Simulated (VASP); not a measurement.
The system is Ag3Au.

```
Ag Au
1.0
     4.11109    0.00000    0.00000
     0.00000    4.11109    0.00000
     0.00000    0.00000    4.11109
Ag Au
3 1
Direct
  0.50000 0.00000 0.50000
  0.00000 0.50000 0.50000
  0.50000 0.50000 0.00000
  0.00000 0.00000 0.00000
```

The cell comes from a database or a generator and needn't be the stable form of this composition.

* Program: VASP 6.6.1
* Task: relaxation of cell and atoms
* Functional: PBE
* Dispersion: D3(BJ)
* Potentials or basis: VASP PAW PBE potentials, release 64 (Ag, Au)
* Cutoff: 600 eV
* k mesh: 12 × 12 × 12
* Occupations: gaussian, width 0.1 eV
* Spin: no spin polarisation

At the start: pressure -3.0 GPa; volume 17.37 Å³/atom.

Q: How do energy, volume and symmetry change on relaxing?

A: Over 3 steps the energy falls by 4.4 meV/atom and the volume is 16.91 Å³/atom (-2.6 %); space group Pm-3m (No. 221, to 0.05 Å).

The path:
```csv
step,energy change (eV),largest force (eV/Å),pressure (GPa),volume (Å³)
1,0.0000,0.0000,-3.00,69.48
2,-0.0060,0.0000,2.87,66.26
3,-0.0176,0.0000,0.02,67.65
```

Final structure:
```
Ag Au
1.0
     4.07463    0.00000    0.00000
     0.00000    4.07463    0.00000
     0.00000    0.00000    4.07463
Ag Au
3 1
Direct
  0.50000 0.00000 0.50000
  0.00000 0.50000 0.50000
  0.50000 0.50000 0.00000
  0.00000 0.00000 0.00000
```

Caveat: pairwise dispersion overbinds metals, which lowers pressure and volume.

Time and hardware: the PBE+D3(BJ) cell relaxation behind this (4 atoms in its input) needed 2.4 min of wall time on one MPI rank of Intel Xeon 6975P-C (Granite Rapids). Launch command: `mpirun -np 1 vasp_std > vasp.out`. The host was shared with other jobs.
